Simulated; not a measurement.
## TaRu under changes of volume

One of the cells (15.794 Å³/atom); the others are scaled copies at fixed shape and fractional positions:

```xyz
2
Lattice="3.0530 0.0000 0.0000 0.0000 3.0530 0.0000 0.0000 0.0000 3.3890" Properties=species:S:1:pos:R:3 pbc="T T T"
Ta    1.5265    1.5265    1.6945
Ru    0.0000    0.0000    0.0000
```

| Item | Value |
| --- | --- |
| Program | unnamed code |
| Functional | PBE0 |
| Potentials or basis | built-in PAW |
| Cutoff | 420 eV (not typed: the program's choice for these potentials) |
| k mesh | 4 × 4 × 4 |
| Occupations | fermi-dirac, width 0.05 eV |
| Spin | no spin polarisation |

| volume (Å³/atom) | energy over the lowest point (meV/atom) | pressure (GPa) |
| --- | --- | --- |
| 14.846 | 20.63 | 14.0 |
| 15.162 | 0.00 | 7.1 |
| 15.478 | 3.66 | 1.1 |
| 15.794 | ? | ? |
| 16.110 | 21.07 | -9.5 |
| 16.426 | 44.38 | -14.0 |
| 16.742 | 70.09 | -17.4 |

Q: What does the run at 15.794 Å³/atom give?

A: Energy over the lowest point 7.15 meV/atom; pressure -4.5 GPa.

The energies don't lie on one smooth curve, so no fit is given. The run at 15.162 Å³/atom lies farthest off, from a change of basis, grid or state.

Energies are extrapolated to zero smearing.

Caveats: all runs use coarse meshes; the PAW data sets come from PBE, with cores solved anew for the run's functional, which leaves a small shift of forces and pressure; the thresholds are loose for stress.

Timing: 7 timed runs behind this (PBE0 single point; inputs of 2 atoms) needed 54 to 91 s of wall time each (median 80 s), on 2 threads of Intel Xeon at 2.5 GHz (Skylake/Cascade Lake). Launch command: `dft run input.yaml --threads 2 --pin off --max-ram 5632MiB --backend cpu --events-out ev --progress --plain --runs-dir out`. The hosts were shared, so the times are rough. The program was a development build.
